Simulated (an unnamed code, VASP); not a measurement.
**Ca: VASP beside the unnamed code**

```
Ca
1.0
    -2.24000    2.24000    2.24000
     2.24000   -2.24000    2.24000
     2.24000    2.24000   -2.24000
Ca
1
Direct
  0.00000 0.00000 0.00000
```

This isn't the form of Ca at room conditions, which is fcc.

Alike in both runs: task relaxation of cell and atoms; functional PBEsol; k mesh 8 × 8 × 8; occupations fermi-dirac, width 0.05 eV; no spin polarisation.

|  | VASP | unnamed code |
| --- | --- | --- |
| version | VASP 6.6.1 | unnamed code |
| potentials or method | VASP PAW PBE potentials, release 64 (Ca_sv) | unnamed-code PAW |
| plane-wave cutoff (eV) | 600 | 420 |
| valence electrons in the cell | 10 | 10 |

```csv
,VASP,unnamed code,unnamed code less VASP
"gap on the k mesh at the Fermi level, each at its own relaxed structure (eV)",none,none,-
relaxed volume (Å³/atom),40.46,40.40,-0.062
relaxed cell length with the largest relative difference (Å),3.746,3.744,-0.0019
energy change over the relaxation (meV/atom),-23,-23,-0.8
```

A gap of «none» marks a metal or a gap that the smearing closes.

Caveats: the PAW data sets were made with another functional, which shifts forces and pressure a little (VASP); the plane-wave basis is chosen anew once the cell has moved, so the energies of steps on either side of that aren't comparable (unnamed code); the PAW data sets come from PBE, with cores solved anew for the run's functional, which leaves a small shift of forces and pressure (unnamed code).

Run times:

- unnamed code: 1.9 s of wall time on 2 threads of an Arm Neoverse V2, started by `dft run input.yaml --threads 2 --pin off --max-ram 5632MiB --backend cpu --events-out ev --progress --plain --runs-dir out`.

Each time is that of a single run on a shared host, so it is rough. The unnamed code's time covers its whole relaxation, of 5 steps. The unnamed code was a development build.
